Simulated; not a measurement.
ZrS2: Zr-91 NMR of the central transition

Cell: a computed structure from the Materials Project (it need not be an observed phase), its atoms then relaxed with PBE in this cell.

```yaml
crystal:
  lattice:
    - [3.69138, 0.00000, 0.00000]
    - [-1.84569, 3.19683, 0.00000]
    - [0.00000, 0.00000, 6.04108]
  atoms:
    - { symbol: Zr, position: [0.00000, 0.00000, 0.00000] }
    - { symbol: S, position: [0.66667, 0.33333, 0.76141] }
    - { symbol: S, position: [0.33333, 0.66667, 0.23859] }
```

Atom numbers follow the list; atoms alike are taken as one site, whose name carries the number of the first.

All values are calculated (DFT, PBE, plane waves and PAW, scalar-relativistic, 420 eV cutoff, Γ-centred 10×10×6 k-points, Fermi–Dirac smearing 0.01 eV), not measured.

Zr-91 has I = 5/2 and Q = -176.0 mb (Pyykkö 2018); at 9.4 T its Larmor frequency is ν₀ = 37.4 MHz. Only the quadrupole interaction is simulated: positions count from each site's isotropic chemical shift, and J coupling is left out, as are shift anisotropy and dipolar coupling, which fast spinning averages.

**Question.** Simulate the second-order pattern (fast magic-angle spinning, Gaussian broadening 0.04 kHz) of site Zr (6 S at 2.57 Å).

**Answer.** The calculation gives C_Q = 2.41 MHz and η = 0.00, so ν_Q = 0.361 MHz and the centre of gravity lies at -24.9 ppm (-0.930 kHz).

```
offset (kHz)  height
      -2.406       0
      -2.311       4
      -2.216       7
      -2.121       6
      -2.026       7
      -1.932       7
      -1.837       7
      -1.742       7
      -1.647       8
      -1.552       8
      -1.457      86
      -1.362      74
      -1.267      55
      -1.172      49
      -1.077      45
      -0.982      44
      -0.887      44
      -0.792      46
      -0.697      49
      -0.602      55
      -0.507      66
      -0.412     100
      -0.318      93
      -0.223       0
```

An axis of threefold or higher order runs through Zr, so V_zz lies along it and η is zero.

Without spin–orbit coupling (the program notes it for Zr) the gradients can shift by some per cent, and by up to a factor of two, as the program warns.

Timing: the run behind this (3 atoms in its input) took 20 s of wall time on one thread of Arm Neoverse V2, with a peak memory of 0.43 GiB. Launch command: `dft run input.yaml --threads 1 --pin off --max-ram 3072MiB --backend cpu --events-out ev --progress --plain --runs-dir out`. The host was shared, so the time is rough. The program was a development build.
